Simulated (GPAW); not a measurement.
# Pd (Fm-3m) in GPAW: further runs, part 2 of 2

GPAW 26.7.0. The steps go on from the part before.

**3. Relaxation of cell and atoms, PBEsol**

run.py reads:

```python
from ase import Atoms
from ase.filters import FrechetCellFilter
from ase.io import write
from ase.optimize import BFGS
from gpaw import GPAW, PW, setup_paths

setup_paths.insert(0, '.')

atoms = Atoms(['Pd'],
              cell=[[0.0, 1.9465, 1.9465],
                    [1.9465, 0.0, 1.9465],
                    [1.9465, 1.9465, 0.0]],
              scaled_positions=[[0.0, 0.0, 0.0]],
              pbc=True)

calc = GPAW(mode=PW(600),
            xc='PBEsol',
            kpts={'size': (12, 12, 12), 'gamma': True},
            occupations={'name': 'fermi-dirac', 'width': 0.05},
            nbands=17,
            convergence={'density': 1e-05, 'forces': 0.0001},
            maxiter=150,
            txt='gpaw.txt')
atoms.calc = calc
opt = BFGS(FrechetCellFilter(atoms), trajectory='relax.traj', logfile='-')
done = opt.run(fmax=0.02, steps=60)
calc.write('gs.gpw')
write('result.traj', atoms)
print('Converged:', done)
print('Cell:', atoms.cell.cellpar().round(4))
print('Volume:', round(atoms.get_volume(), 4))
print(atoms.get_scaled_positions().round(5))
```

Potentials or basis: PAW data sets generated in the run's folder for this functional, pw.

Launch:

```console
$ gpaw-setup -f PBEsol Pd
$ OMP_NUM_THREADS=1 python run.py
```

gpaw.txt:

```text
__  _  _
 | _ |_)|_||  |
 |__||  | ||/\| - 26.7.0

Input parameters:
  mode=PW(ecut=600.0),
  convergence={'density': 1e-05, 'forces': 0.0001},
  kpts=MonkhorstPack(size=(12, 12, 12), gamma=True),
  maxiter=150,
  nbands=17,
  occupations=Occupations(name='fermi-dirac', width=0.05),
  xc=XC(name='PBEsol')

Diagonalizing LCAO Hamiltonian
Converting LCAO to pw mode

       Pd

Atoms  # Å, Bohr magnetons
|   | symbol |        x |        y |        z |    initial magnetic moments |
|---|--------|----------|----------|----------|-----------------------------|
| 0 |     Pd | 0.000000 | 0.000000 | 0.000000 | ( 0.0000,  0.0000,  0.0000) |

Unit cell  # Å
| periodic |        x |        y |        z |  lengths |    angles |
|----------|----------|----------|----------|----------|-----------|
|      yes | 0.000000 | 1.946500 | 1.946500 | 2.752767 | 60.000000 |
|      yes | 1.946500 | 0.000000 | 1.946500 | 2.752767 | 60.000000 |
|      yes | 1.946500 | 1.946500 | 0.000000 | 2.752767 | 60.000000 |

Number of symmetries: 48
Symmetry operations  # r_c * U_cc + t_c -> r_c
|    | kind |            matrix            |
|----|------|------------------------------|
|  0 |  σ   |  1, 0, 0,  1, 0,-1,  1,-1, 0 |
|  1 |  C2  |  1, 0, 0,  1,-1, 0,  1, 0,-1 |
|  2 |  E   |  1, 0, 0,  0, 1, 0,  0, 0, 1 |
|  3 |  σ   |  1, 0, 0,  0, 0, 1,  0, 1, 0 |
|  4 |  C4  |  1, 0,-1,  1, 0, 0,  1,-1, 0 |
|  5 |  S6  |  1, 0,-1,  1,-1, 0,  1, 0, 0 |
|  6 |  σ   |  1, 0,-1,  0, 1,-1,  0, 0,-1 |
|  7 |  C3  |  1, 0,-1,  0, 0,-1,  0, 1,-1 |
|  8 |  S6  |  1,-1, 0,  1, 0, 0,  1, 0,-1 |
[... 149 lines left out ...]
SCF iterations
|iter     | |      energy | eigst |  dens |force |
|---------|-|-------------|-------|-------|------|
|iter:   1| |   -5.721735 | -0.10 |       |      |
|iter:   2| |   -5.450113 | -2.55 | -0.96 |      |
|iter:   3| |   -4.612339 | -1.42 | -1.01 |      |
|iter:   4| |   -4.601114 | -3.39 | -2.02 |      |
|iter:   5| |   -4.597270 | -3.96 | -2.18 |      |
|iter:   6| |   -4.597277c| -6.31 | -3.58 |      |
|iter:   7| |   -4.597279c| -7.12 | -4.13 |      |
|iter:   8| |   -4.597279c| -7.71c| -4.94 |      |
|iter:   9| |   -4.597279c| -8.53c| -5.58c|      |
|iter:  10| |   -4.597279c| -9.37c| -6.58c|-23.95c|

Converged in 10 steps
Energy contributions relative to reference atoms: (reference = -137160.600186)

Energy contributions:
  Kinetic:          -5.344200
  Coulomb:           0.463659
[... 241 lines left out ...]

Energy contributions:
  Kinetic:          -4.705732
  Coulomb:          -0.058711
  Zero:             -0.148091
  External:          0.000000
  Xc:                0.323351
  Entropy:          -0.019249
  Spinorbit:         0.000000
  ----------------------------
  Free energy:      -4.608432
  Extrapolated:     -4.598808
[... 25 lines left out ...]
No gap
No difference between direct/indirect transitions

Stress tensor  # eV/Ang^3
|         x |         y |        z |
|-----------|-----------|----------|
|  0.003567 | -0.000000 | 0.000000 |
| -0.000000 |  0.003567 | 0.000000 |
|  0.000000 |  0.000000 | 0.003567 |

Forces  # eV/Ang
|        x |       y |        z |
|----------|---------|----------|
| -0.00000 | 0.00000 | -0.00000 |  # Pd   0

Interpolating wave functions to new cell

       Pd

Atoms  # Å, Bohr magnetons
|   | symbol |         x |         y |         z |    initial magnetic moments |
|---|--------|-----------|-----------|-----------|-----------------------------|
| 0 |     Pd | -0.000000 | -0.000000 | -0.000000 | ( 0.0000,  0.0000,  0.0000) |

Unit cell  # Å
| periodic |        x |        y |         z |  lengths |    angles |
|----------|----------|----------|-----------|----------|-----------|
|      yes | 0.000000 | 1.938249 |  1.938249 | 2.741098 | 60.000000 |
|      yes | 1.938249 | 0.000000 |  1.938249 | 2.741098 | 60.000000 |
|      yes | 1.938249 | 1.938249 | -0.000000 | 2.741098 | 60.000000 |

Number of symmetries: 48
Symmetry operations  # r_c * U_cc + t_c -> r_c
|    | kind |            matrix            |
|----|------|------------------------------|
|  0 |  σ   |  1, 0, 0,  1, 0,-1,  1,-1, 0 |
|  1 |  C2  |  1, 0, 0,  1,-1, 0,  1, 0,-1 |
|  2 |  E   |  1, 0, 0,  0, 1, 0,  0, 0, 1 |
|  3 |  σ   |  1, 0, 0,  0, 0, 1,  0, 1, 0 |
|  4 |  C4  |  1, 0,-1,  1, 0, 0,  1,-1, 0 |
|  5 |  S6  |  1, 0,-1,  1,-1, 0,  1, 0, 0 |
|  6 |  σ   |  1, 0,-1,  0, 1,-1,  0, 0,-1 |
|  7 |  C3  |  1, 0,-1,  0, 0,-1,  0, 1,-1 |
|  8 |  S6  |  1,-1, 0,  1, 0, 0,  1, 0,-1 |
[... 149 lines left out ...]
SCF iterations
|iter     | |      energy | eigst |  dens |force |
|---------|-|-------------|-------|-------|------|
|iter:   1| |   -4.599304 | -3.10 |       |      |
|iter:   2| |   -4.599206 | -5.96 | -2.72 |      |
|iter:   3| |   -4.598913c| -5.06 | -2.78 |      |
|iter:   4| |   -4.598917c| -7.06 | -3.64 |      |
|iter:   5| |   -4.598921c| -7.39 | -3.88 |      |
|iter:   6| |   -4.598921c| -8.09c| -4.93 |      |
|iter:   7| |   -4.598921c| -8.06c| -5.17c|      |
|iter:   8| |   -4.598921c| -9.60c| -6.71c|-24.70c|

Converged in 8 steps
Energy contributions relative to reference atoms: (reference = -137160.600186)

Energy contributions:
  Kinetic:          -4.513174
  Coulomb:          -0.216234
  Zero:             -0.147981
  External:          0.000000
  Xc:                0.288050
  Entropy:          -0.019164
  Spinorbit:         0.000000
  ----------------------------
  Free energy:      -4.608503
  Extrapolated:     -4.598921
[... 25 lines left out ...]
No gap
No difference between direct/indirect transitions

Stress tensor  # eV/Ang^3
|         x |         y |         z |
|-----------|-----------|-----------|
| -0.000087 | -0.000000 |  0.000000 |
| -0.000000 | -0.000087 | -0.000000 |
|  0.000000 | -0.000000 | -0.000087 |

Forces  # eV/Ang
|        x |        y |        z |
|----------|----------|----------|
| -0.00000 | -0.00000 | -0.00000 |  # Pd   0

# Writing to gs.gpw (mode='')
```

Results:

```yaml
Free_energy: -4.6085 eV
Relaxed_volume: 14.56 Å³/atom
Relaxed_cell: a = 2.741 Å, b = 2.741 Å, c = 2.741 Å, α = 60.00°, β = 60.00°, γ = 60.00°
Space_group_after_relaxing_to_0.05_Å: Fm-3m (No. 225)
Energy_gained_by_relaxing: 1.6 meV/atom
Ionic_steps: 3
Pressure_after_relaxing: 0.0 GPa
Band_gap_on_the_k_mesh: none (metal or under the smearing width)
```

The path:
| step | energy change (eV) | largest force (eV/Å) | pressure (GPa) | volume (Å³) |
| --- | --- | --- | --- | --- |
| 1 | 0.0000 | 0.0000 | -2.50 | 14.75 |
| 2 | -0.0015 | 0.0000 | -0.57 | 14.61 |
| 3 | -0.0016 | 0.0000 | 0.01 | 14.56 |

Final structure:
```cif
data_structure
_symmetry_space_group_name_H-M 'P 1'
_symmetry_Int_Tables_number 1
_cell_length_a 2.7411
_cell_length_b 2.7411
_cell_length_c 2.7411
_cell_angle_alpha 60.000
_cell_angle_beta 60.000
_cell_angle_gamma 60.000
_cell_volume 14.56
loop_
_atom_site_label
_atom_site_type_symbol
_atom_site_fract_x
_atom_site_fract_y
_atom_site_fract_z
_atom_site_occupancy
Pd1 Pd 0.00000 0.00000 0.00000 1
```

Caveat: the real-space grid changes only in steps as the cell moves.

**4. Relaxation of cell and atoms, PBEsol, target pressure 2 GPa, at which the enthalpy is minimised**

Edit run.py of step 3 so:

```diff
@@ -4,2 +4,3 @@
 from ase.optimize import BFGS
+from ase.units import GPa
 from gpaw import GPAW, PW, setup_paths
@@ -24,3 +25,3 @@
 atoms.calc = calc
-opt = BFGS(FrechetCellFilter(atoms), trajectory='relax.traj', logfile='-')
+opt = BFGS(FrechetCellFilter(atoms, scalar_pressure=2 * GPa), trajectory='relax.traj', logfile='-')
 done = opt.run(fmax=0.02, steps=60)
```

Launch:

```console
$ gpaw-setup -f PBEsol Pd
$ OMP_NUM_THREADS=1 python run.py
```

It converged, with:

```yaml
Free_energy: -4.6076 eV
Relaxed_volume: 14.42 Å³/atom
Relaxed_cell: a = 2.732 Å, b = 2.732 Å, c = 2.732 Å, α = 60.00°, β = 60.00°, γ = 60.00°
Space_group_after_relaxing_to_0.05_Å: Fm-3m (No. 225)
Energy_change_on_relaxing_the_enthalpy_is_what_falls: -0.9 meV/atom
Ionic_steps: 3
Pressure_after_relaxing: 2.0 GPa
Band_gap_on_the_k_mesh: none (metal or under the smearing width)
```

Step by step:
| step | energy change (eV) | largest force (eV/Å) | pressure (GPa) | volume (Å³) |
| --- | --- | --- | --- | --- |
| 1 | 0.0000 | 0.0000 | -2.50 | 14.75 |
| 2 | -0.0015 | 0.0000 | 1.05 | 14.49 |
| 3 | -0.0009 | 0.0000 | 2.04 | 14.42 |

Final structure:
```
Pd
1.0
     0.00000    1.93203    1.93203
     1.93203    0.00000    1.93203
     1.93203    1.93203    0.00000
Pd
1
Cartesian
  0.0000 0.0000 0.0000
```

Levels at points of the mesh, in eV from the Fermi level:
```
           k point  band 6  band 7  band 8  band 9  band 10  band 11
(0.00, 0.00, 0.00)   -2.94   -2.94   -1.25   -1.25    17.45    22.60
(0.50, 0.50, 0.00)   -0.02    0.33    0.33    3.27    10.97    13.56
(0.50, 0.50, 0.50)   -2.99    0.00    0.00    0.88     7.48    16.76
```

Caveat: the real-space grid changes only in steps as the cell moves.

**5. For comparison**

An earlier run on the cell as given: functional PBEsol; potentials or basis PAW data sets generated in the run's folder for this functional; cutoff 600 eV; basis pw; k mesh 12 × 12 × 12; occupations fermi-dirac, width 0.05 eV; no spin polarisation.

- Pressure: -2.5 GPa
- Band gap on the k mesh: none (metal or under the smearing width)

**6. Overview**

| task | level | potentials or basis | cell | k mesh | maxiter | optimizer | fmax | max steps | convergence | other keys | gap on the mesh (eV) | pressure (GPa) |
| --- | --- | --- | --- | --- | --- | --- | --- | --- | --- | --- | --- | --- |
| single point | PBE | GPAW PAW data sets (gpaw-data 1.2.1), pw | as given | 15 × 15 × 15 | 80 | - | - | - | - | several, not listed | none | 6.9 |
| relaxation of cell and atoms | PBEsol | PAW data sets generated in the run's folder for this functional, pw | relaxed | 12 × 12 × 12 | 150 | BFGS | 0.02 eV/Å | 60 | density=1e-05 forces=0.0001 | - | none | 0.0 |
| relaxation of cell and atoms | PBEsol | PAW data sets generated in the run's folder for this functional, pw | relaxed to 2 GPa | 12 × 12 × 12 | 150 | BFGS | 0.02 eV/Å | 60 | density=1e-05 forces=0.0001 | - | none | 2.0 |
| single point | PBEsol | PAW data sets generated in the run's folder for this functional, pw | as given | 12 × 12 × 12 | 150 | - | - | - | - | - | none | -2.5 |

Alike in all rows: no spin polarisation; cutoff (eV) 600; smearing fermi-dirac 0.05 eV.

Caveats: the real-space grid changes only in steps as the cell moves (some runs).

Absolute energies hang on the potentials; compare differences alone.
